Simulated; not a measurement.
**Equation of state of YGa$_{2}$**

```cif
data_structure
_symmetry_space_group_name_H-M 'P6/mmm'
_symmetry_Int_Tables_number 191
_cell_length_a 4.2110
_cell_length_b 4.2110
_cell_length_c 4.1120
_cell_angle_alpha 90.000
_cell_angle_beta 90.000
_cell_angle_gamma 120.000
_cell_volume 63.15
loop_
_atom_site_label
_atom_site_type_symbol
_atom_site_symmetry_multiplicity
_atom_site_Wyckoff_symbol
_atom_site_fract_x
_atom_site_fract_y
_atom_site_fract_z
_atom_site_occupancy
Y1 Y 1 a 0.00000 0.00000 0.00000 1
Ga1 Ga 2 d 0.33333 0.66667 0.50000 1
```

The runs use the primitive cell with vectors (4.211, 0.000, 0.000), (-2.105, 3.647, 0.000), (0.000, 0.000, 4.112) Å, to which the k mesh refers.

The geometry is COD entry 1523309, unchecked; take it as a test cell.

Spin polarisation is left out, and whether a magnetic state lies lower isn't shown here.

All numbers are computed: DFT, LDA, all-electron LAPW, scalar-relativistic; DFT, LDA, PAW with the program's default frozen-core files, scalar-relativistic.

For LAPW: a Γ-centred 11×11×10 k mesh, Fermi–Dirac smearing of 0.03 eV, basis error target 1 meV/atom, no spin polarisation. PAW takes a cutoff of 420 eV at this cell (files made with PBE, cores remade for this functional). The runs share mesh, smearing and spin set-up. Plane-wave (PAW) pressures include the program's estimate of the Pulay term.

The cell above is scaled evenly, with fractional coordinates and shape held.

```tsv
V/V(cell)	V (Å³/atom)	P, LAPW (GPa)	P, PAW (GPa)
0.9400	19.786	-0.98	-0.99
0.9800	20.628	-4.34	-4.35
1.0000	21.049	-5.75	-5.76
1.0100	21.260	?	?
1.0400	21.891	-8.10	-8.11
```

(1) Fill in the row V/V(cell) = 1.0100.

Results:

(1) P, LAPW (GPa) = -6.39, P, PAW (GPa) = -6.40.

Time and hardware: 10 timed runs behind this (inputs of 3 atoms) needed 7.3 s to 1.9 min of wall time each (median 54 s), on one thread of Arm Neoverse V2. Launch command: `dft run input.yaml --threads 1 --pin off --max-ram 4096MiB --backend cpu --events-out ev --progress --plain --runs-dir out`. The hosts were shared, and the program was a development build.
